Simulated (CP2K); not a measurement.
# FePt (Tetraferroplatinum) in CP2K: the effect of functional

FePt (Tetraferroplatinum):

```
CELL_PARAMETERS angstrom
2.72350 0.00000 0.00000
0.00000 2.72350 0.00000
0.00000 0.00000 3.72000
ATOMIC_POSITIONS crystal
Pt 0.50000 0.50000 0.50000
Fe 0.00000 0.00000 0.00000
```

Alike in all runs:

| Property | Result |
| --- | --- |
| Program | CP2K 2026.2 |
| Task | single point |
| Potentials or basis | GTH_POTENTIALS Pt GTH-PBE-q18; POTENTIAL_UZH Fe GTH-PBE-q16; TZVP-MOLOPT-SR-GTH, TZVP-MOLOPT-PBE-GTH basis |
| Density cutoff | 9524 eV |
| k mesh | 10 × 10 × 7 |
| Occupations | fermi-dirac, width 0.05 eV |
| Spin | collinear spin, ferromagnetic start |
| Starting moments | [0.0, 3.0] μB |

Question: One run gave: pressure 0.5 GPa; moment 3.33 μB. Which functional did it use?
A. MS2
B. rev-vdW-DF2
C. PBEsol
D. vdW-DF2
E. LDA

Answer: B.

```tsv
functional	pressure (GPa)	moment (μB)
PBE	4.9	3.38
LDA	-10.7	3.35
PBEsol	-4.3	3.39
vdW-DF2	21.4	3.24
PW91	5.2	3.37
rev-vdW-DF2	0.5	3.33
MS2	-0.6	3.58
```

Caveats: the basis of atomic orbitals isn't converged, which shifts pressures, moduli and gaps; the potentials were made for another functional, which shifts forces and pressure (some runs).

Time and hardware: 7 timed runs behind this (inputs of 2 atoms) needed 2.3 to 12 min of wall time each (median 2.6 min), on one thread of Arm Neoverse V2. For example: PBE single point, 2.3 min; LDA single point, 2.5 min; rev-vdW-DF2 single point, 3.6 min; MS2 single point, 12 min. This isn't a like-for-like benchmark. The hosts were shared with other jobs, which can slow a run.
